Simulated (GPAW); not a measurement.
Runs of GPAW 26.7.0 on TiS2. Symmetry: P-3m1, No. 164, trigonal system. The conventional cell has a = 3.412 Å, b = 3.412 Å, c = 5.695 Å, α = 90.00°, β = 90.00°, γ = 120.00°. Around Ti (site symmetry -3m) lie 6 S at 2.43 Å. S (site symmetry 3m) is surrounded by 3 Ti at 2.43 Å. 

| task | level | potentials or basis | cell | optimizer | fmax | max steps | convergence | eigensolver | gap on the mesh (eV) | pressure (GPa) | relaxed volume (Å³/atom) | largest force (eV/Å) |
| --- | --- | --- | --- | --- | --- | --- | --- | --- | --- | --- | --- | --- |
| relaxation of cell and atoms | PBEsol+D3(BJ) | PAW data sets generated in the run's folder for this functional, pw | relaxed | LBFGS | 0.05 eV/Å | 60 | density=1e-05 forces=0.0001 | - | none | -0.2 | (a) | 0.02 |
| relaxation of cell and atoms | BLYP+D3(BJ) | PAW data sets generated in the run's folder for this functional, pw | relaxed | BFGS | 0.02 eV/Å | 40 | density=1e-05 forces=0.0001 | davidson | none | -0.1 | (b) | 0.01 |
| relaxation of cell and atoms | RPBE | the program's PAW data sets (release 1.2.1) made for this functional, pw | relaxed | FIRE | 0.05 eV/Å | 40 | density=1e-05 forces=0.0001 | - | 0.15 | 0.1 | 24.29 | 0.03 |
| band structure | revPBE | the program's PAW data sets (release 1.2.1) made for this functional, pw | as given | - | - | - | - | - | - | 2.4 | - | 0.05 |
| relaxation of cell and atoms | revPBE+D4 | the program's PAW data sets (release 1.2.1) made for this functional, pw | relaxed | FIRE | 0.02 eV/Å | 100 | density=1e-05 forces=0.0001 | - | none | 0.0 | 17.87 | 0.01 |
| band structure | RPBE | the program's PAW data sets (release 1.2.1) made for this functional, pw | as given | - | - | - | - | - | - | 3.2 | - | 0.03 |

Alike in all rows: no spin polarisation; k mesh 9 × 9 × 5; cutoff (eV) 600; smearing fermi-dirac 0.05 eV.

Q: Estimate the missing entries.

A: (a) 16.77; (b) 17.79.

Caveats: the real-space grid changes only in steps as the cell moves (some runs); pairwise dispersion overbinds metals, which lowers pressure and volume (some runs); the volume moved by -12 % from the deposited cell, more than functionals usually miss (some runs); the volume moved by over 15 % at a fixed basis, so the end points are rough (some runs); an odd mesh through Γ misses points on the zone boundary, where band edges often lie (some runs); this functional lacks dispersion, which binds the layers, so the pressure and a relaxed spacing across them are unreliable, and here the layers came unbound (some runs); the volume moved by +27 % from the deposited cell, more than functionals usually miss (some runs).

A gap of «none» marks a metal or a gap under the smearing width.

Runs at the PBE level aren't shown here.

Wall-clock times with 3 atoms in the input: RPBE band structure, 70 s; revPBE band structure, 89 s; BLYP+D3(BJ) cell relaxation, 4 min; PBEsol+D3(BJ) cell relaxation, 4.3 min; RPBE cell relaxation, 12 min; revPBE+D4 cell relaxation, 28 min. They ran on one thread of Arm Neoverse V1 or Arm Neoverse V2. Each time covers all that its run computed. The hosts were shared with other jobs, which can slow a run.
